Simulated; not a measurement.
Fe:

```
CELL_PARAMETERS angstrom
2.41537 0.00000 0.00000
1.20126 2.35867 0.00000
0.00726 -0.00016 4.27309
ATOMIC_POSITIONS crystal
Fe 0.13700 0.22948 0.25000
Fe 0.86300 0.77052 0.75000
```

This isn't the form of Fe at room conditions, which is bcc.

Base run:

```yaml
Program: an electronic-structure code
Functional: PBEsol
Potentials_or_basis: built-in PAW
Cutoff: "420 eV (not typed: the program's choice for these potentials)"
k_mesh: 10 × 9 × 5
Occupations: fermi-dirac, width 0.05 eV
Spin: collinear spin, ferromagnetic start
Starting_moments: "[6.0, 6.0] μB"
Fixed_moment: 12 μB
```

Its results: pressure 176.8 GPa; site moments Fe +4.87 μB; largest force 0.346 eV/Å.

**Question.** The run is repeated on the same cell with these changes: fixed moment from 12 μB to 7.5 μB; moments at the start from [6.0, 6.0] to [3.75, 3.75]. What comes out?

**Answer.** Pressure 27.3 GPa; site moments Fe +3.45 μB; largest force 0.411 eV/Å.

Caveats: the total moment is fixed, so each spin has its own Fermi level; the PAW data sets come from PBE, with cores solved anew for the run's functional, which leaves a small shift of forces and pressure; the thresholds are loose for stress; the pressure on the cell as given is tens of GPa (some runs).

Run times: two timed runs behind this (PBEsol single point; inputs of 2 atoms) took 10 s of wall time each, on 2 threads of Arm Neoverse V2. Launch command: `dft run input.yaml --threads 2 --pin off --max-ram 5632MiB --backend cpu --events-out ev --progress --plain --runs-dir out`. The hosts were shared, and the program was a development build.
